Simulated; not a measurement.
## CuO: the effect of target pressure

CuO:

```xyz
8
Lattice="-2.3418 1.7113 0.0000 0.8500 0.0000 -5.0579 -2.3418 -5.1339 0.0000" Properties=species:S:1:pos:R:3 pbc="T T T"
Cu   -1.1500   -0.8247   -0.0030
Cu   -3.4919   -2.5360   -0.0030
Cu   -3.0669   -0.8247   -2.5320
Cu   -3.0669   -4.2473   -2.5320
O    -1.6834   -0.2483   -3.7964
O    -1.6834   -3.6709   -3.7964
O    -2.1084    0.3103   -1.2675
O    -2.2756   -3.3602   -1.2432
```

The cell isn't the ideal one: atom 8 moved 0.30 Å.

Alike in all runs:

| Quantity | Value |
| --- | --- |
| Program | unnamed code |
| Task | relaxation of cell and atoms |
| Functional | PBEsol |
| Potentials or basis | built-in PAW |
| Cutoff | 420 eV (not typed: the program's choice for these potentials) |
| k mesh | 9 × 5 × 5 |
| Occupations | fermi-dirac, width 0.05 eV |
| Spin | no spin polarisation |

Each run relaxes the cell or the atoms first.

**Question.** One run gave: relaxed volume 8.79 Å³/atom. Which target pressure did it use?
A. 5 GPa
B. 2 GPa
C. 20 GPa
D. 30 GPa
E. 0 GPa

**Answer.** C.

```csv
target pressure,relaxed volume (Å³/atom)
0 GPa,10.67
2 GPa,10.53
5 GPa,10.35
10 GPa,9.59
20 GPa,8.79
30 GPa,8.28
```

Caveats: the plane-wave basis is chosen anew once the cell has moved, so the energies of steps on either side of that aren't comparable; the run has no spin polarisation; the PAW data sets come from PBE, with cores solved anew for the run's functional, which leaves a small shift of forces and pressure; the volume moved by over 15 % (some runs).

Runs at the PBE level aren't shown here.

Run times: 6 timed runs behind this (PBEsol cell relaxation; inputs of 8 atoms) needed 3.5 to 9.5 min of wall time each (median 6.2 min), on 4 threads of Arm Neoverse V1. Launch command: `dft run input.yaml --threads 4 --pin off --max-ram 11264MiB --backend cpu --events-out ev --progress --plain --runs-dir out`. The hosts were shared with other jobs. The program was a development build.
